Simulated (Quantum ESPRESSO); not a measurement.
# MoPt (P-6m2) in Quantum ESPRESSO: settings compared

Aim: see how the results for MoPt move with the level of theory and the settings. Levels: PBEsol, PBE. Tasks: phonons.

All numbers are computed with Quantum ESPRESSO 7.5; they aren't measurements. Logs are shortened: lines on timing, memory, paths and dates and some standing lists are left out, and cuts for length are marked.

### 1 The crystal as given

Symmetry: P-6m2, No. 187, hexagonal system. Conventional cell: a = 2.821 Å, b = 2.821 Å, c = 4.527 Å, α = 90.00°, β = 90.00°, γ = 120.00°. Pt (site symmetry -6m2) is surrounded by 6 Mo at 2.79 Å and 6 Pt at 2.82 Å. Around Mo (site symmetry -6m2) lie 6 Pt at 2.79 Å and 6 Mo at 2.82 Å.

The cell comes from a database or a generator and needn't be the stable form of this composition.

### 2 Phonons, PBEsol

pw.in

```
&CONTROL
  calculation = 'scf'
  prefix = 'pwscf'
  outdir = './tmp'
  pseudo_dir = './pseudo'
  tprnfor = .true.
  tstress = .true.
  disk_io = 'low'
/
&SYSTEM
  ibrav = 0
  celldm(1) = 8
  nat = 2
  ntyp = 2
  ecutwfc = 45
  ecutrho = 360
  nbnd = 22
  occupations = 'smearing'
  smearing = 'gaussian'
  degauss = 0.00999582
/
&ELECTRONS
  conv_thr = 4d-10
  electron_maxstep = 120
  mixing_beta = 0.5
/
ATOMIC_SPECIES
Pt   195.0840 pt_pbesol_v1.4.uspp.F.UPF
Mo    95.9500 mo_pbesol_v1.uspp.F.UPF
CELL_PARAMETERS alat
  0.6664768127924   0.0000000000000   0.0000000000000
 -0.3332384063962   0.5771858508963   0.0000000000000
  0.0000000000000   0.0000000000000   1.0693695577600
ATOMIC_POSITIONS crystal
Pt     0.3333333333    0.6666666667    0.5000000000
Mo     0.6666666667    0.3333333333    0.0000000000
K_POINTS automatic
11 11 6 0 0 0
```

relax.in

```
&CONTROL
  calculation = 'vc-relax'
  prefix = 'pwscf'
  outdir = './tmp'
  pseudo_dir = './pseudo'
  tprnfor = .true.
  tstress = .true.
  disk_io = 'low'
  nstep = 40
  forc_conv_thr = 0.0001
  etot_conv_thr = 1d-06
/
&SYSTEM
  ibrav = 0
  celldm(1) = 8
  nat = 2
  ntyp = 2
  ecutwfc = 45
  ecutrho = 360
  nbnd = 22
  occupations = 'smearing'
  smearing = 'gaussian'
  degauss = 0.00999582
/
&ELECTRONS
  conv_thr = 4d-10
  electron_maxstep = 120
  mixing_beta = 0.5
/
&IONS
  ion_dynamics = 'bfgs'
/
&CELL
  cell_dynamics = 'bfgs'
  press = 0
  press_conv_thr = 0.2
/
ATOMIC_SPECIES
Pt   195.0840 pt_pbesol_v1.4.uspp.F.UPF
Mo    95.9500 mo_pbesol_v1.uspp.F.UPF
CELL_PARAMETERS alat
  0.6664768127924   0.0000000000000   0.0000000000000
 -0.3332384063962   0.5771858508963   0.0000000000000
  0.0000000000000   0.0000000000000   1.0693695577600
ATOMIC_POSITIONS crystal
Pt     0.3333333333    0.6666666667    0.5000000000
Mo     0.6666666667    0.3333333333    0.0000000000
K_POINTS automatic
11 11 6 0 0 0
```

scf2.in

```
&CONTROL
  calculation = 'scf'
  prefix = 'pwscf'
  outdir = './tmp'
  pseudo_dir = './pseudo'
  tprnfor = .true.
  tstress = .true.
  disk_io = 'low'
/
&SYSTEM
  ibrav = 0
  celldm(1) = 8
  nat = 2
  ntyp = 2
  ecutwfc = 45
  ecutrho = 360
  nbnd = 22
  occupations = 'smearing'
  smearing = 'gaussian'
  degauss = 0.00999582
/
&ELECTRONS
  conv_thr = 1d-13
  electron_maxstep = 120
  mixing_beta = 0.5
  startingpot = 'file'
  startingwfc = 'file'
/
ATOMIC_SPECIES
Pt   195.0840 pt_pbesol_v1.4.uspp.F.UPF
Mo    95.9500 mo_pbesol_v1.uspp.F.UPF
CELL_PARAMETERS alat
  0.6555980002956   0.0000000000000   0.0000000000000
 -0.3277990001478   0.5677645229263   0.0000000000000
  0.0000000000000   0.0000000000000   1.0573770591806
ATOMIC_POSITIONS crystal
Pt     0.3333333333    0.6666666667    0.5000000000
Mo     0.6666666666    0.3333333334    0.0000000000
K_POINTS automatic
11 11 6 0 0 0
```

ph.in

```
phonons of MoPt
&INPUTPH
  prefix = 'pwscf'
  outdir = './tmp'
  tr2_ph = 1d-18
  fildyn = 'dyn'
  niter_ph = 90
  alpha_mix(1) = 0.4
/
0.0000000000 0.0000000000 0.0000000000
```

dynmat.in

```
&INPUT
  fildyn = 'dyn'
  asr = 'crystal'
  filout = 'dynmat.disp'
  fileig = 'dynmat.eig'
/
```

Potentials or basis: GBRV 1.5 PBEsol.

The run is started by

```
> OMP_NUM_THREADS=1 pw.x -in pw.in > pw.out
> OMP_NUM_THREADS=1 pw.x -in relax.in > relax.out
> OMP_NUM_THREADS=1 pw.x -in scf2.in > scf2.out
> OMP_NUM_THREADS=1 ph.x -in ph.in > ph.out
> OMP_NUM_THREADS=1 dynmat.x -in dynmat.in > dynmat.out
```

pw.out:

```text
This program is part of the open-source Quantum ESPRESSO suite
     for quantum simulation of materials; please cite
[... 9 lines left out ...]
     --------------------
     sticks:   dense  smooth     PW     G-vecs:    dense   smooth      PW
     Sum         703     361    109                24237     8593    1545

     Using Slab Decomposition

     bravais-lattice index     =            0
     lattice parameter (alat)  =       8.0000  a.u.
     unit-cell volume          =     210.6195 (a.u.)^3
     number of atoms/cell      =            2
     number of atomic types    =            2
     number of electrons       =        30.00
     number of Kohn-Sham states=           22
     kinetic-energy cutoff     =      45.0000  Ry
     charge density cutoff     =     360.0000  Ry
     scf convergence threshold =      4.0E-10
     mixing beta               =       0.5000
     number of iterations used =            8  plain     mixing
     Exchange-correlation= SLA  PW   PSX  PSC
                           (   1   4  10   8   0   0   0)

     celldm(1)=   8.000000  celldm(2)=   0.000000  celldm(3)=   0.000000
     celldm(4)=   0.000000  celldm(5)=   0.000000  celldm(6)=   0.000000

     crystal axes: (cart. coord. in units of alat)
               a(1) = (   0.666477   0.000000   0.000000 )
               a(2) = (  -0.333238   0.577186   0.000000 )
               a(3) = (   0.000000   0.000000   1.069370 )

     reciprocal axes: (cart. coord. in units 2 pi/alat)
               b(1) = (  1.500427  0.866272 -0.000000 )
               b(2) = (  0.000000  1.732544  0.000000 )
               b(3) = (  0.000000 -0.000000  0.935130 )

     PseudoPot. # 1 for Pt read from file:
     pt_pbesol_v1.4.uspp.F.UPF
     Pseudo is Ultrasoft + core correction, Zval = 16.0
     Generated by new atomic code, or converted to UPF format
     Using radial grid of  985 points,  6 beta functions with:
                l(1) =   0
                l(2) =   0
                l(3) =   1
                l(4) =   1
                l(5) =   2
                l(6) =   2
     Q(r) pseudized with  8 coefficients,  rinner =    1.300   1.300   1.300
                                                       1.300   1.300

     PseudoPot. # 2 for Mo read from file:
     mo_pbesol_v1.uspp.F.UPF
     Pseudo is Ultrasoft + core correction, Zval = 14.0
     Generated by new atomic code, or converted to UPF format
     Using radial grid of  889 points,  6 beta functions with:
                l(1) =   0
                l(2) =   0
                l(3) =   1
                l(4) =   1
                l(5) =   2
                l(6) =   2
     Q(r) pseudized with  6 coefficients,  rinner =    1.000   1.000   1.000
                                                       1.000   1.000

     atomic species   valence    mass     pseudopotential
     Pt               16.00   195.08400     Pt( 1.00)
     Mo               14.00    95.95000     Mo( 1.00)

     12 Sym. Ops. (no inversion) found

   Cartesian axes

     site n.     atom                  positions (alat units)
         1        Pt     tau(   1) = (  -0.0000000   0.3847906   0.5346848  )
         2        Mo     tau(   2) = (   0.3332384   0.1923953   0.0000000  )

     number of k points=    64  Gaussian smearing, width (Ry)=  0.0100
                       cart. coord. in units 2pi/alat
        k(    1) = (   0.0000000   0.0000000   0.0000000), wk =   0.0027548
        k(    2) = (   0.0000000   0.0000000   0.1558551), wk =   0.0055096
        k(    3) = (   0.0000000   0.0000000   0.3117101), wk =   0.0055096
        k(    4) = (   0.0000000   0.0000000  -0.4675652), wk =   0.0027548
        k(    5) = (   0.0000000   0.1575040   0.0000000), wk =   0.0165289
        k(    6) = (   0.0000000   0.1575040   0.1558551), wk =   0.0330579
[... 56 lines left out ...]
        k(   63) = (   0.4092074   0.8662721   0.3117101), wk =   0.0330579
        k(   64) = (   0.4092074   0.8662721  -0.4675652), wk =   0.0165289

     Dense  grid:    24237 G-vectors     FFT dimensions: (  36,  36,  54)

     Smooth grid:     8593 G-vectors     FFT dimensions: (  24,  24,  40)

     Check: negative core charge=   -0.000001

     Initial potential from superposition of free atoms

     starting charge      29.4990, renormalised to      30.0000

     negative rho (up, down):  1.813E-01 0.000E+00
     Starting wfcs are   25 randomized atomic wfcs

     Self-consistent Calculation

     iteration #  1     ecut=    45.00 Ry     beta= 0.50
     Davidson diagonalization with overlap
     ethr =  1.00E-02,  avg # of iterations =  4.1

     negative rho (up, down):  1.658E-01 0.000E+00

     total energy              =    -347.63401939 Ry
     estimated scf accuracy    <       4.06781393 Ry

     iteration #  2     ecut=    45.00 Ry     beta= 0.50
     Davidson diagonalization with overlap
     ethr =  1.00E-02,  avg # of iterations =  2.3

     negative rho (up, down):  1.698E-01 0.000E+00

     total energy              =    -348.81173835 Ry
     estimated scf accuracy    <      13.21986538 Ry

     iteration #  3     ecut=    45.00 Ry     beta= 0.50
     Davidson diagonalization with overlap
     ethr =  1.00E-02,  avg # of iterations =  2.0

     negative rho (up, down):  1.715E-01 0.000E+00

     total energy              =    -349.78313225 Ry
     estimated scf accuracy    <       0.78801564 Ry

     iteration #  4     ecut=    45.00 Ry     beta= 0.50
     Davidson diagonalization with overlap
     ethr =  2.63E-03,  avg # of iterations =  1.8

     negative rho (up, down):  1.705E-01 0.000E+00

     total energy              =    -349.90369770 Ry
     estimated scf accuracy    <       0.09839407 Ry

     iteration #  5     ecut=    45.00 Ry     beta= 0.50
     Davidson diagonalization with overlap
     ethr =  3.28E-04,  avg # of iterations =  2.4

     negative rho (up, down):  1.710E-01 0.000E+00

     total energy              =    -349.91674384 Ry
     estimated scf accuracy    <       0.00574990 Ry
[... 28 lines left out ...]
     iteration #  9     ecut=    45.00 Ry     beta= 0.50
     Davidson diagonalization with overlap
     ethr =  6.89E-08,  avg # of iterations =  1.0

     negative rho (up, down):  1.709E-01 0.000E+00

     total energy              =    -349.91827403 Ry
     estimated scf accuracy    <       0.00000017 Ry

     iteration # 10     ecut=    45.00 Ry     beta= 0.50
     Davidson diagonalization with overlap
     ethr =  5.79E-10,  avg # of iterations =  3.8

     negative rho (up, down):  1.709E-01 0.000E+00

     total energy              =    -349.91827410 Ry
     estimated scf accuracy    <       0.00000003 Ry

     iteration # 11     ecut=    45.00 Ry     beta= 0.50
     Davidson diagonalization with overlap
     ethr =  8.62E-11,  avg # of iterations =  1.8

     negative rho (up, down):  1.709E-01 0.000E+00

     total energy              =    -349.91827410 Ry
     estimated scf accuracy    <       0.00000002 Ry

     iteration # 12     ecut=    45.00 Ry     beta= 0.50
     Davidson diagonalization with overlap
     ethr =  5.35E-11,  avg # of iterations =  1.0

     negative rho (up, down):  1.709E-01 0.000E+00

     End of self-consistent calculation

          k = 0.0000 0.0000 0.0000 (  1087 PWs)   bands (ev):

   -39.5528 -31.8382 -31.4830 -31.4830 -13.7429 -13.0290 -13.0290  12.2742
    15.1998  17.7993  17.7993  19.0909  19.1872  19.1872  20.8553  20.8553
    21.8055  23.6388  23.6388  29.8513  34.9502  37.0609

          k = 0.0000 0.0000 0.1559 (  1092 PWs)   bands (ev):

   -39.5535 -31.8361 -31.4830 -31.4830 -13.7512 -13.0291 -13.0291  12.5175
    15.3064  17.7561  17.7561  18.8653  19.1233  19.1233  21.0049  21.0197
    21.0197  23.6506  23.6506  31.0642  34.5404  37.0735

          k = 0.0000 0.0000 0.3117 (  1074 PWs)   bands (ev):

   -39.5547 -31.8320 -31.4830 -31.4830 -13.7676 -13.0293 -13.0293  13.0942
    15.6199  17.6877  17.6877  18.0958  18.9775  18.9775  19.8469  21.4008
    21.4008  23.6148  23.6148  33.4246  34.4472  36.0805

          k = 0.0000 0.0000-0.4676 (  1050 PWs)   bands (ev):

   -39.5552 -31.8299 -31.4830 -31.4830 -13.7758 -13.0293 -13.0293  13.4495
    15.9593  17.3503  17.6612  17.6612  18.8994  18.8994  19.4702  21.6251
    21.6251  23.5565  23.5565  34.3216  34.4966  37.3841

          k = 0.0000 0.1575 0.0000 (  1076 PWs)   bands (ev):

   -39.5408 -31.8350 -31.5068 -31.4889 -13.7319 -13.1137 -13.0481  12.5660
    15.4018  17.5951  18.0054  18.8114  19.0785  19.2852  20.6850  21.1127
    21.1898  23.6742  24.7083  29.8142  35.4965  37.4199

          k = 0.0000 0.1575 0.1559 (  1080 PWs)   bands (ev):

   -39.5414 -31.8331 -31.5068 -31.4889 -13.7394 -13.1136 -13.0483  12.8023
    15.5105  17.5735  17.9571  18.6639  18.9831  19.0629  20.7625  20.9824
    21.2393  23.6599  24.2533  31.0905  35.0778  37.4612

          k = 0.0000 0.1575 0.3117 (  1071 PWs)   bands (ev):

   -39.5425 -31.8292 -31.5068 -31.4889 -13.7544 -13.1135 -13.0485  13.3678
    15.8226  17.5195  17.8858  18.0131  18.4932  18.9861  20.2271  21.3490
    21.5740  23.5614  23.7414  33.5176  34.8856  36.4700

          k = 0.0000 0.1575-0.4676 (  1070 PWs)   bands (ev):

   -39.5431 -31.8273 -31.5069 -31.4889 -13.7618 -13.1134 -13.0487  13.7230
    16.1642  17.1731  17.6247  17.8602  18.3426  18.9318  19.9680  21.6147
    21.7936  23.4606  23.5280  34.5656  35.0323  37.5417
[... 307 lines left out ...]
          k = 0.4092 0.7088-0.4676 (  1066 PWs)   bands (ev):

   -39.3902 -31.7958 -31.7250 -31.6344 -13.8538 -13.5884 -13.5432  16.0404
    16.1279  16.8850  17.4256  17.6575  19.5458  20.5080  20.8828  22.0790
    23.8538  25.7302  28.1855  29.9587  32.0477  32.9527

          k = 0.4092 0.8663 0.0000 (  1060 PWs)   bands (ev):

   -39.3826 -31.7930 -31.7163 -31.6601 -13.8338 -13.6357 -13.5868  15.8574
    16.4132  16.9064  17.4395  17.4704  19.5990  20.6474  22.2249  22.8546
    23.0025  25.6732  27.3137  28.6160  33.7041  34.6504

          k = 0.4092 0.8663 0.1559 (  1070 PWs)   bands (ev):

   -39.3825 -31.7933 -31.7167 -31.6603 -13.8325 -13.6354 -13.5850  15.9399
    16.5011  16.8274  17.1189  17.6933  19.6068  20.6904  22.0680  22.4117
    23.0875  26.1420  27.4964  29.0392  32.8061  33.3467

          k = 0.4092 0.8663 0.3117 (  1072 PWs)   bands (ev):

   -39.3822 -31.7938 -31.7174 -31.6607 -13.8300 -13.6345 -13.5811  16.0624
    16.5752  16.8324  16.8867  17.8011  19.6269  20.7258  21.2909  21.9810
    23.5081  27.2698  27.5054  30.2554  31.0387  32.4120

          k = 0.4092 0.8663-0.4676 (  1058 PWs)   bands (ev):

   -39.3820 -31.7941 -31.7177 -31.6609 -13.8287 -13.6339 -13.5791  16.1940
    16.2958  16.8792  17.1118  17.7721  19.6652  20.4405  21.1586  21.8002
    23.7476  27.1853  28.9301  29.4025  31.1254  32.0689

     the Fermi energy is    21.5463 ev

!    total energy              =    -349.91827410 Ry
     estimated scf accuracy    <          2.7E-11 Ry
     smearing contrib. (-TS)   =      -0.00088884 Ry
     internal energy E=F+TS    =    -349.91738526 Ry

     The total energy is F=E-TS. E is the sum of the following terms:
     one-electron contribution =     -41.86924008 Ry
     hartree contribution      =      43.47001740 Ry
     xc contribution           =     -75.83064997 Ry
     ewald contribution        =    -275.68751261 Ry

     convergence has been achieved in  12 iterations

     negative rho (up, down):  1.709E-01 0.000E+00

     Forces acting on atoms (cartesian axes, Ry/au):

     atom    1 type  1   force =     0.00000000    0.00000000    0.00000000
     atom    2 type  2   force =     0.00000000    0.00000000    0.00000000

     Total force =     0.000000     Total SCF correction =     0.000000

     Computing stress (Cartesian axis) and pressure

     negative rho (up, down):  1.709E-01 0.000E+00
          total   stress  (Ry/bohr**3)                   (kbar)     P=     -118.58
  -0.00082155  -0.00000000  -0.00000000         -120.85       -0.00       -0.00
  -0.00000000  -0.00082155  -0.00000000           -0.00     -120.85       -0.00
  -0.00000000  -0.00000000  -0.00077520           -0.00       -0.00     -114.04

=------------------------------------------------------------------------------=
   JOB DONE.
=------------------------------------------------------------------------------=
```

Run time: 12 min. Hardware: 1 thread of Arm Neoverse V1, shared host; peak memory 0.14 GiB.

What came out:

| Property | Result |
| --- | --- |
| Free energy | -4760.9288 eV |
| Relaxed volume | 14.93 Å³/atom |
| Relaxed cell | a = 2.775 Å, b = 2.775 Å, c = 4.476 Å, α = 90.00°, β = 90.00°, γ = 120.00° |
| Space group after relaxing (to 0.05 Å) | P-6m2 (No. 187) |
| Pressure after relaxing | -0.1 GPa |
| Band gap on the k mesh | none (metal or under the smearing width) |
| Highest phonon frequency at Γ | 220 cm⁻¹ |

The path:
```
step  energy change (eV)  largest force (eV/Å)  pressure (GPa)  volume (Å³)
   1              0.0000                0.0000          -11.86        31.21
   2             -0.0437                0.0000            5.34        29.36
   3             -0.0522                0.0000           -0.42        29.91
   4             -0.0523                0.0000           -0.03        29.87
   5             -0.0523                0.0000            0.02        29.86
   6             -0.0523                0.0000            0.00        29.86
```

Final structure:
```
Pt Mo
1.0
     2.77542    0.00000    0.00000
    -1.38771    2.40358    0.00000
     0.00000    0.00000    4.47632
Pt Mo
1 1
Direct
  0.33333 0.66667 0.50000
  0.66667 0.33333 0.00000
```

Phonon frequencies in cm⁻¹ (negative: imaginary):
| q point | frequencies |
| --- | --- |
| (0.000, 0.000, 0.000) | -1 -1 1 152 152 220 |

Optical modes at Γ, degenerate ones joined:
```tsv
cm⁻¹	components	symmetry	active in
152	2	E'	IR and Raman
220	1	A''2	IR
```

Caveat: the mesh is thin for the phonons of a metal.

(Continued in part 2 of 2.)
